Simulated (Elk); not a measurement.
# Band structure of FeSi2

```yaml
crystal:
  lattice:
    - [2.67941, 0.00000, 0.00000]
    - [0.00000, 2.67941, 0.00000]
    - [0.00000, 0.00000, 5.10487]
  atoms:
    - { symbol: Fe, position: [0.00000, 0.00000, 0.00000] }
    - { symbol: Si, position: [0.50000, 0.50000, 0.72860] }
    - { symbol: Si, position: [0.50000, 0.50000, 0.27140] }
```

Atoms are numbered in the order listed.

The cell is the one relaxed in the Materials Project (mp-20738), not relaxed further here; entries there can be hypothetical.

Spin polarisation is left out, and whether a magnetic state lies lower isn't shown here.

Level of theory: DFT, PBE, all-electron APW+lo, Dirac cores, scalar-relativistic bands with second-variational spin-orbit coupling in Elk 11.2.3 with local patches.

The runs use a Γ-centred 11×11×6 k mesh, Fermi–Dirac smearing of 0.0544 eV, R·Kmax = 8 on the mean sphere radius, lmax = 10, no spin polarisation; local orbitals for empty d or f shells were added to the species files; no run of a second program bears this one out, and levels, gaps and moments can depend on Elk's basis and start; second-variational spin–orbit splittings of p shells run somewhat low.

Points in fractions of the reciprocal vectors of this cell: Γ (0, 0, 0), X (0, 0.5, 0), M (0.5, 0.5, 0), Z (0, 0, 0.5), R (0, 0.5, 0.5), A (0.5, 0.5, 0.5). The path joins them by straight lines in the order Γ–X–M–Γ–Z–R–A–Z–X; legs that retrace an earlier one aren't tabulated. Energies are in eV from the Fermi level.

Question: Is there a gap?

Answer: None at this level of theory (metallic, semimetallic, or a small gap that the functional closes).

Question: List the levels between -5 and 5 eV at the symmetry points.

Answer: 
Γ: -3.63 (×2), -1.72 (×2), -1.55 (×2), -1.52 (×2), -0.69 (×2), 4.50 (×2), 4.57 (×2)
X: -4.55 (×2), -3.87 (×2), -3.22 (×2), -2.15 (×2), -1.13 (×2), 0.11 (×2), 1.47 (×2), 2.31 (×2)
M: -4.71 (×2), -4.69 (×2), -4.53 (×2), -4.52 (×2), -3.34 (×2), -2.29 (×2), 0.18 (×2), 0.44 (×2), 2.60 (×2), 2.92 (×2), 2.98 (×2), 3.47 (×2), 3.48 (×2), 3.55 (×2), 4.22 (×2)
Z: -4.21 (×2), -3.61 (×2), -2.42 (×2), -1.62 (×2), -1.57 (×2), -0.69 (×2), 2.52 (×2)
R: -3.24 (×2), -2.47 (×2), -2.14 (×2), -1.14 (×2), 0.60 (×2), 2.34 (×2), 4.87 (×2), 4.92 (×2)
A: -4.62 (×2), -3.39 (×2), -3.35 (×2), -1.83 (×2), 0.17 (×2), 0.35 (×2), 0.38 (×2), 1.13 (×2), 2.84 (×2), 3.91 (×2), 4.22 (×2)

The Elk run behind this (3 atoms in its input) took 9 min on one thread of Arm Neoverse N1. Launch command: `OMP_NUM_THREADS=1 elk`. The host was shared with other jobs.
